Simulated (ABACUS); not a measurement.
The system is CaHg.

```
CELL_PARAMETERS angstrom
3.75465 0.00000 0.00000
0.00000 3.75465 0.00000
0.00000 0.00000 3.75465
ATOMIC_POSITIONS crystal
Hg 0.50000 0.50000 0.50000
Ca 0.00000 0.00000 0.00000
```

The cell comes from a database or a generator and needn't be the stable form of this composition.

```yaml
Program: ABACUS 3.10.1
Task: single point
Functional: PBE
Potentials_or_basis: PseudoDojo NC SR 0.4.1 PBE standard
Cutoff: 925 eV
Density_cutoff: 3701 eV
Basis: plane waves
k_mesh: 7 × 7 × 7
Occupations: fermi-dirac, width 0.05 eV
Spin: no spin polarisation
```

On this cell: pressure 1.3 GPa; largest force zero by symmetry; band gap on the k mesh none (metal or under the smearing width).

The same run follows on a disturbed copy (atoms moved at random, drawn with an rms of 0.05 Å):

```
CELL_PARAMETERS angstrom
3.75465 0.00000 0.00000
0.00000 3.75465 0.00000
0.00000 0.00000 3.75465
ATOMIC_POSITIONS crystal
Hg 0.50087 0.49552 0.49594
Ca 0.00099 0.99811 0.99912
```

Problem. What changes?

Solution. The energy (extrapolated to zero smearing) moves by +0.1 meV/atom; pressure 1.3 GPa; largest force 0.031 eV/Å; band gap on the k mesh none (metal or under the smearing width).

Forces in eV/Å, atoms in the order of the input:
```
Hg   0.001  0.020  0.024
Ca  -0.001 -0.020 -0.024
```

Timing: of two timed runs behind this (PBE single point; inputs of 2 atoms), the shorter took 7.9 s of wall time and the longer 36 s, on 4 MPI ranks of Intel Xeon 6975P-C (Granite Rapids). Launch command: `OMP_NUM_THREADS=1 mpirun -np 4 abacus > log`. The hosts were shared with other jobs, which can slow a run.
